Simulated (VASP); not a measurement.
**AlP: band structure with vdW-DF**

The system is AlP.

```
P Al
1.0
    -0.00945    2.70445    2.68525
     2.70843   -0.04308    2.71888
     2.70680    2.73644   -0.04145
P Al
1 1
Direct
  0.75000 0.75000 0.75000
  0.00000 0.00000 0.00000
```

The cell isn't the ideal one: cell strained at random at fixed volume.

- Program: VASP 6.6.1
- Task: band structure
- Functional: vdW-DF
- Potentials or basis: VASP PAW PBE potentials, release 64 (P, Al)
- Cutoff: 520 eV
- k mesh: 8 × 8 × 8
- Occupations: fermi-dirac, width 0.05 eV
- Spin: no spin polarisation
- Further INCAR settings: ALGO = Normal; EDIFF = 1e-07; NBANDS = 11

| Quantity | Value |
| --- | --- |
| Band gap on the k mesh | 1.73 eV, indirect (least direct gap 3.45 eV) |
| Band gap along the path | 1.73 eV, indirect (least direct gap 3.45 eV) |

Levels at the corners of the path, in eV from the valence-band top:
| point | band 2 | band 3 | band 4 | band 5 | band 6 | band 7 |
| --- | --- | --- | --- | --- | --- | --- |
| X | -5.48 | -0.77 | -0.71 | 3.08 | 4.91 | 5.06 |
| Γ | -0.11 | -0.03 | 0.00 | 3.45 | 4.46 | 4.68 |
| Γ | -0.11 | -0.03 | 0.00 | 3.45 | 4.46 | 4.68 |
| Y | -5.48 | -0.78 | -0.71 | 3.06 | 4.88 | 5.07 |
| L | -5.25 | -2.27 | -2.01 | 1.73 | 2.61 | 11.13 |
| Γ | -0.11 | -0.03 | 0.00 | 3.45 | 4.46 | 4.68 |
| Γ | -0.11 | -0.03 | 0.00 | 3.45 | 4.46 | 4.68 |
| Z | -5.48 | -0.87 | -0.80 | 2.86 | 4.74 | 5.05 |
| N | -5.28 | -2.14 | -2.10 | 1.78 | 2.61 | 11.03 |
| Γ | -0.11 | -0.03 | 0.00 | 3.45 | 4.46 | 4.68 |
| Γ | -0.11 | -0.03 | 0.00 | 3.45 | 4.46 | 4.68 |
| M | -5.33 | -2.08 | -2.05 | 1.82 | 2.67 | 11.10 |
| R | -5.48 | -0.90 | -0.82 | 2.81 | 4.73 | 4.99 |
| Γ | -0.11 | -0.03 | 0.00 | 3.45 | 4.46 | 4.68 |

Wall time 2.7 min on 1 thread of Intel(R) Xeon(R) Platinum 8488C (Sapphire Rapids) (shared host), peak memory 0.41 GiB.

Caveat: the log is that of the step along the path at fixed density, whose energy, stress, charges and moments have no meaning.
